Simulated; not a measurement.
# CsH: one input, then a changed one

The cell is COD entry 9008622, as deposited and not checked against the literature; nothing was relaxed. The listed cell was then made from it by scaling, straining or moving an atom.

First run: DFT, PBE, all-electron PAW with datasets made for the crystal, scalar-relativistic.

Command: `dft run input.yaml --threads 1 --pin off --max-ram 2048MiB --backend cpu --events-out ev --progress --plain --runs-dir out` The run took 3 s on 1 thread of Arm Neoverse V1, on a shared host, peak memory 0.36 GiB.

```yaml
crystal:
  lattice:
    - [0.0, 3.1339556611, 3.1339556611]
    - [3.1339556611, 0.0, 3.1339556611]
    - [3.1339556611, 3.1339556611, 0.0]
  atoms:
    - { symbol: Cs, position: [0.0, 0.0, 0.0] }
    - { symbol: H, position: [0.5, 0.5, 0.5] }
kpoints:
  mp_grid: { grid: [8, 8, 8] }
scf:
  occupations: { method: fermi_dirac, width: 0.03 }
hamiltonian:
  xc: pbe
  pseudopotentials: { kind: all_electron, datasets: crystal }
output:
  forces: true
  stress: true
  eigenvalues: true
  efg: { contact_densities: true }
```

Result: converged; pressure 0.83 GPa; gap on the k mesh 2.27 eV; 7 SCF iterations.

No spin–orbit coupling, which matters for the heavy atoms here.

The input is then changed:

```diff
@@ -8,5 +8,5 @@
     - { symbol: H, position: [0.5, 0.5, 0.5] }
 kpoints:
-  mp_grid: { grid: [8, 8, 8] }
+  mp_grid: { grid: [8, 8, 8], shift: [0.5, 0.5, 0.5] }
 scf:
   occupations: { method: fermi_dirac, width: 0.03 }
```

Question: Predict the outcome of the changed run.

Answer: It converged; energy at zero smearing 0.0 meV/atom from the first run; pressure 0.83 GPa; gap on the k mesh 2.42 eV (the mesh can miss the band edges); 7 SCF iterations.
